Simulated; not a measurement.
Runs of the program on CdO. The typed cell holds 4 atoms: a = 3.321 Å, b = 3.321 Å, c = 5.752 Å, α = 73.22°, β = 73.22°, γ = 60.00°.

```csv
level,gap on the mesh (eV),pressure (GPa),relaxed volume (Å³/atom)
PBE+D3(BJ)-ATM,none,0.0,13.25
PBE+D3(BJ),none,0.0,13.20
PBE,none,0.0,(a)
PBE+D4,none,0.0,13.20
```

Alike in all rows: task relaxation of cell and atoms; potentials or basis built-in PAW; no spin polarisation; cell relaxed from: all atoms moved at random, sigma 0.25 Å a component; k mesh 9 × 9 × 5; cutoff (eV) 420; smearing fermi-dirac 0.05 eV.

Fill in the values left out.

(a) 13.55.

Caveats: the plane-wave basis is chosen anew once the cell has moved, so the energies of steps on either side of that aren't comparable; pairwise dispersion overbinds metals, which lowers pressure and volume (some runs).

A k mesh can miss the band edges, and the runs leave out spin-orbit coupling on Cd.

A gap of «none» marks a metal or a gap under the smearing width.

Time and hardware: 4 timed runs behind this (inputs of 4 atoms) took 1.7 to 1.8 min of wall time each, on 2 threads of Arm Neoverse V2. Among them: PBE+D3(BJ) cell relaxation, 1.7 min; PBE cell relaxation, 1.8 min. This isn't a like-for-like benchmark. The hosts were shared with other jobs. The program was a development build.
